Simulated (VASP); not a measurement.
Input of a VASP 6.6.1 run:

File INCAR:

```
PREC = Accurate
ENCUT = 520
EDIFF = 1E-6
ISMEAR = 1
SIGMA = 0.1
LREAL = F
LASPH = T
NELM = 100
ALGO = Fast
ISIF = 2
LWAVE = F
LCHARG = F
ICORELEVEL = 1
KPAR = 4
```

Contents of KPOINTS:

```
regular mesh
0
Gamma
  5 5 5
```

The input POSCAR:

```
InTe
1.0
    0.0000000000      6.1600000000      6.1600000000
    6.1600000000      0.0000000000      6.1600000000
    6.1600000000      6.1600000000      0.0000000000
In Te
8 8
Direct
    0.0000000000      0.0000000000      0.0000000000
    0.0000000000      0.0000000000      0.5000000000
    0.0000000000      0.5000000000      0.0000000000
    0.0000000000      0.5000000000      0.5000000000
    0.5000000000      0.0000000000      0.0000000000
    0.5000000000      0.0000000000      0.5000000000
    0.5000000000      0.5000000000      0.0000000000
    0.5000000000      0.5000000000      0.5000000000
    0.2500000000      0.2500000000      0.2500000000
    0.2500000000      0.2500000000      0.7500000000
    0.2500000000      0.7500000000      0.2500000000
    0.2500000000      0.7500000000      0.7500000000
    0.7500000000      0.2500000000      0.2500000000
    0.7500000000      0.2500000000      0.7500000000
    0.7500000000      0.7500000000      0.2500000000
    0.7500000000      0.7500000000      0.7500000000
```

Potentials or basis: VASP PAW LDA potentials, release 64 (In_d, Te).

Launch:

```sh
$ cat potpaw_LDA.64/In_d/POTCAR potpaw_LDA.64/Te/POTCAR > POTCAR
$ mpirun -np 4 vasp_std > vasp.out
```

**Question.** Predict the band gap on the k mesh.

**Answer.** None (metal or under the smearing width).

**Question.** What does it give for the pressure?

**Answer.** -1.5 GPa.

Core levels (eV, on the scale of the bands):
```csv
atom,levels
1 In,"1s -27578.8, 2s -4125.4, 2p -3707.7, 3s -773.7, 3p -636.4, 3d -421.7, 4s -108.0, 4p -66.9"
2 In,"1s -27578.8, 2s -4125.4, 2p -3707.7, 3s -773.7, 3p -636.4, 3d -421.7, 4s -108.0, 4p -66.9"
3 In,"1s -27578.8, 2s -4125.4, 2p -3707.7, 3s -773.7, 3p -636.4, 3d -421.7, 4s -108.0, 4p -66.9"
4 In,"1s -27578.8, 2s -4125.4, 2p -3707.7, 3s -773.7, 3p -636.4, 3d -421.7, 4s -108.0, 4p -66.9"
5 In,"1s -27578.8, 2s -4125.4, 2p -3707.7, 3s -773.7, 3p -636.4, 3d -421.7, 4s -108.0, 4p -66.9"
6 In,"1s -27578.8, 2s -4125.4, 2p -3707.7, 3s -773.7, 3p -636.4, 3d -421.7, 4s -108.0, 4p -66.9"
```

The run has no spin-orbit coupling, so splittings on Te are missing.

Cost: the VASP run behind this (16 atoms in its input) took 5 min of wall time on 4 MPI ranks of Intel Xeon Platinum 8488C (Sapphire Rapids). The host was shared with other jobs, which can slow a run.
